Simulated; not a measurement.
# YbSn3 (Pm-3m): equation of state

The task here is to estimate one member of a computed series from the others.

Method: DFT PBE+U (U_eff = 6 eV on Yb 4f), scalar-relativistic, plane waves, PAW.

These runs use a low cutoff (300 eV) and a coarse mesh on purpose, to show what cheap settings give: their numbers aren't properties of the material.

### The structure to begin with

Symmetry: Pm-3m, No. 221, cubic system. Conventional cell: a = 4.771 Å, b = 4.771 Å, c = 4.771 Å, α = 90.00°, β = 90.00°, γ = 90.00°. Around Yb (site symmetry m-3m) lie 12 Sn at 3.37 Å. Sn (site symmetry 4/mmm) is surrounded by 4 Yb at 3.37 Å and 8 Sn at 3.37 Å.

As a file:

```cif
data_structure
_symmetry_space_group_name_H-M 'P 1'
_symmetry_Int_Tables_number 1
_cell_length_a 4.7706
_cell_length_b 4.7706
_cell_length_c 4.7706
_cell_angle_alpha 90.000
_cell_angle_beta 90.000
_cell_angle_gamma 90.000
_cell_volume 108.58
loop_
_atom_site_label
_atom_site_type_symbol
_atom_site_fract_x
_atom_site_fract_y
_atom_site_fract_z
_atom_site_occupancy
Yb1 Yb 0.00000 0.00000 0.00000 1
Sn1 Sn 0.00000 0.50000 0.50000 1
Sn2 Sn 0.50000 0.00000 0.50000 1
Sn3 Sn 0.50000 0.50000 0.00000 1
```

This cell comes from an earlier session at PBE+U (U_eff = 6 eV on Yb 4f): 27.144 Å³/atom at -0.01 GPa, on a 4×4×4 mesh.

Volume factors to run: 0.980, 1.020, 0.960, 1.040.

Set-up of the first run:

Input file input.yaml:

```yaml
crystal:
  lattice:
    - [4.7386213832, 0.0, 0.0]
    - [0.0, 4.7386213832, 0.0]
    - [0.0, 0.0, 4.7386213832]
  atoms:
    - { symbol: Yb, position: [0.0, 0.0, 0.0] }
    - { symbol: Sn, position: [0.0, 0.5, 0.5] }
    - { symbol: Sn, position: [0.5, 0.0, 0.5] }
    - { symbol: Sn, position: [0.5, 0.5, 0.0] }
basis:
  ecutwfc: 300
  ecutrho_ratio: 4
kpoints:
  mp_grid: { grid: [4, 4, 4] }
hamiltonian:
  xc: pbe
  hubbard: { sites: [{ species: Yb, l: f, u_eff: 6.0 }] }
scf:
  occupations: { method: gaussian, width: 0.05 }
output:
  forces: true
  stress: true
  eigenvalues: true
  populations: true
  hubbard: { sites: [{ species: Yb, l: f }] }
```

The run is started by

```bash
> dft run input.yaml --threads 1 --pin off --max-ram 2560MiB --backend cpu --events-out ev --progress --plain --runs-dir out
```

Among the steps run: At 0.980 of the relaxed volume; Volume × 1.020; Volume × 0.960; At 1.040 of the relaxed volume.

One of the session's tables, all rows but one given; the rest of the session is left out.

It belongs to the step «The fit». 

| volume (Å³/atom) | energy (meV/atom) | pressure (GPa) |
| --- | --- | --- |
| 26.058 | 4.42 | 1.41 |
| 26.601 | ? | ? |
| 27.144 | 0.00 | -0.01 |
| 27.687 | 1.83 | -0.83 |
| 28.230 | 6.58 | -1.62 |

**Question.** Estimate the row for volume (Å³/atom) = 26.601.

Worked estimate for «energy (meV/atom)». A straight line through the neighbours (26.058, 4.42) and (27.144, 0.00) gives 4.42 + (0.00 − 4.42) × (26.601 − 26.058) / (27.144 − 26.058) = 2.21; a parabola fitted to 3 rows on both sides gives 0.86.

**Answer.** energy (meV/atom): 1.55; pressure (GPa): 0.62. In «energy (meV/atom)» the line misses by +0.66 and the parabola by -0.69.

Caveats from the session: Warnings in the runs' records: filled band counts differ across k points, cutoff below recommended.

Time and hardware: 5 of the runs behind this (inputs of 4 atoms) took 3 to 23 s of wall time each (median 3.1 s), on one thread of Intel Xeon Platinum 8375C (Ice Lake). The hosts were shared, and the program was a development build.
